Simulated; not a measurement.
MgZnO2 under changes of volume

One of the cells (12.324 Å³/atom); the others are scaled copies at fixed shape and fractional positions:

```xyz
4
Lattice="3.3057 0.0000 0.0000 -1.6529 2.8628 0.0000 0.0000 0.0000 5.2091" Properties=species:S:1:pos:R:3 pbc="T T T"
Zn    1.6529    0.9543    0.0166
Mg    0.0000    1.9085    2.5876
O     1.6529    0.9543    2.0281
O     0.0000    1.9085    4.5982
```

The cell comes from a database or a generator and needn't be the stable form of this composition.

- Program: an electronic-structure code
- Functional: LDA
- Potentials or basis: built-in PAW
- Cutoff: 420 eV (not typed: the program's choice for these potentials)
- k mesh: 9 × 9 × 5
- Occupations: fermi-dirac, width 0.05 eV
- Spin: no spin polarisation

```csv
volume (Å³/atom),energy over the lowest point (meV/atom),pressure (GPa),gap on the mesh (eV),largest force (eV/Å)
11.585,0.00,-2.5,1.80,0.169
11.831,5.97,-5.2,1.75,0.195
12.078,15.76,-7.6,1.70,0.218
12.324,29.14,-9.7,1.65,0.238
12.571,45.63,-11.7,1.60,0.256
12.817,?,?,?,?
13.064,86.76,-14.9,1.50,0.285
```

Question: What does the run at 12.817 Å³/atom give?

Answer: Energy over the lowest point 64.95 meV/atom; pressure -13.4 GPa; gap on the mesh 1.55 eV; largest force 0.272 eV/Å.

Worked out: A Birch-Murnaghan fit of order 3 (a polynomial in V^(-2/3)) to the other rows has its minimum at 11.38 Å³/atom, just outside them, with B0 = V·E''(V) = 143 GPa and B' = 4.0 at fixed shape and positions, which overstates the stiffness. It gives 64.89 meV/atom at 12.817 Å³/atom, against the run's 64.95, and -dE/dV = -13.4 GPa, against -13.4. A straight line through the other rows of the gap, of slope -2.5 eV per unit of ln V (its deformation potential), gives 1.55 eV, against the run's 1.55.

Energies are extrapolated to zero smearing.

Caveats: odd divisions of the mesh miss points on the zone boundary, where band edges often lie, so the gap on the mesh can be too wide; the PAW data sets come from PBE, with cores solved anew for the run's functional, which leaves a small shift of forces and pressure.

Run times: 7 timed runs behind this (LDA single point; inputs of 4 atoms) needed 2.8 to 4.4 s of wall time each (median 3 s), on one thread of Intel Xeon at 2.3 GHz. Launch command: `dft run input.yaml --threads 1 --pin off --max-ram 3584MiB --backend cpu --events-out ev --progress --plain --runs-dir out`. The hosts were shared with other jobs. The program was a development build.
